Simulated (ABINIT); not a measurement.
Input of an ABINIT 10.8.3 (patched build) run:

File run.abi:

```
# Datasets: ground state, then fixed potential
ndtset 2

# Pseudopotentials
pp_dirpath "./"
pseudos "Rh.upf, Ti.upf"

# Structure
acell 3*1.0 Angstrom
rprim
     3.8220000000     0.0000000000     0.0000000000
     0.0000000000     3.8220000000     0.0000000000
     0.0000000000     0.0000000000     3.8220000000
ntypat 2
znucl 45 22
natom 4
typat 1 1 1 2
xred
     0.5000000000     0.5000000000     0.0000000000
     0.5000000000     0.0000000000     0.5000000000
     0.0000000000     0.5000000000     0.5000000000
     0.0000000000     0.0000000000     0.0000000000

# Plane-wave basis
ecut 44.0

# Exchange and correlation
ixc -116133

# Bands and occupations
occopt 3
tsmear 0.05 eV

# SCF cycle
nstep 100

# Output
iomode 3
prtwf 0
prteig 0
prtebands 0
prtden1 1
prtvha1 1
prtvclmb1 1
prtpot1 1
prtelf1 1

# Dataset 1
kptopt1 1
ngkpt1 7 7 7
nshiftk1 1
shiftk1 0.0 0.0 0.0
nband1 38
tolvrs1 1.0e-10

# Dataset 2: bands along G-X-M-G-R-X
iscf2 -2
getden2 1
nband2 44
nbdbuf2 4
tolwfr2 1.0e-11
kptopt2 -5
ndivsm2 6
prteig2 1
prtvol2 -3
kptbounds2
     0.0000000000     0.0000000000     0.0000000000
     0.0000000000     0.5000000000     0.0000000000
     0.5000000000     0.5000000000     0.0000000000
     0.0000000000     0.0000000000     0.0000000000
     0.5000000000     0.5000000000     0.5000000000
     0.0000000000     0.5000000000     0.0000000000
```

Potentials or basis: PseudoDojo NC SR PBEsol v0.4.1 standard.

The run is started by

```bash
$ mpirun --bind-to none -np 4 abinit run.abi > log 2>&1
```

Question: What does it give for the band gap on the k mesh?

Answer: None (metal or under the smearing width).

Question: What does it give for the pressure?

Answer: -4.1 GPa.

Levels at the corners of the path, in eV from the Fermi level:
| point | band 29 | band 30 | band 31 | band 32 | band 33 | band 34 |
| --- | --- | --- | --- | --- | --- | --- |
| Γ | 0.86 | 1.33 | 1.33 | 1.33 | 2.71 | 2.71 |
| X | -1.08 | -1.08 | -0.89 | 0.12 | 1.10 | 1.10 |
| M | -1.50 | -1.50 | -1.13 | -0.74 | -0.72 | 1.50 |
| Γ | 0.86 | 1.33 | 1.33 | 1.33 | 2.71 | 2.71 |
| R | 0.90 | 0.90 | 0.90 | 0.97 | 1.07 | 1.07 |
| X | -1.08 | -1.08 | -0.89 | 0.12 | 1.10 | 1.10 |

Cost: the PBEsol band structure behind this (4 atoms in its input) took 62 s of wall time on 4 MPI ranks of AMD EPYC 9R45 (Zen 5). The host was shared, so the time is rough.
